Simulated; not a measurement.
# Calculated with an electronic-structure code: Pa, single run

input.yaml:

```yaml
crystal:
  lattice:
    - [-1.986777, 1.986777, 1.639028]
    - [1.986777, -1.986777, 1.639028]
    - [1.986777, 1.986777, -1.639028]
  atoms:
    - { symbol: Xx, position: [0.0, 0.0, 0.0] }
  symmetry: { tolerance: 0.0003 }
kpoints:
  mp_grid: { grid: [7, 7, 7], shift: [0, 0, 0] }
magnetization:
  spin_polarized: false
scf:
  occupations: { method: fermi_dirac }
  max_iter: 60
hamiltonian:
  pseudopotentials: { kind: paw }
  xc: pbe
basis:
  ecutwfc: 420
output:
  forces: true
  stress: true
  eigenvalues: true
```

Run with:

```bash
dft run input.yaml --threads 1 --pin off --max-ram 2560MiB --backend cpu --events-out ev --progress --plain --runs-dir out
```

Origin of the cell: a database entry, scaled a little.

Output:

```
Error: YAML parse error: error: line 7 column 17: `Xx` is not an element symbol (H … Og, case-exact)
 --> <input>:7:17
  |
5 |     - [1.986777, 1.986777, -1.639028]
6 |   atoms:
7 |     - { symbol: Xx, position: [0.0, 0.0, 0.0] }
  |                 ^ `Xx` is not an element symbol (H … Og, case-exact)
8 |   symmetry: { tolerance: 0.0003 }
9 | kpoints:
  |
```

Question: What went wrong?

Answer: It holds an unknown element: `crystal.atoms[0].symbol` typed as Xx. The input was rejected before any iteration.

Time and hardware: the run behind this lasted 0.03 s of wall time on one thread of Intel Xeon Platinum 8488C (Sapphire Rapids). The host was shared, and the program was a development build.
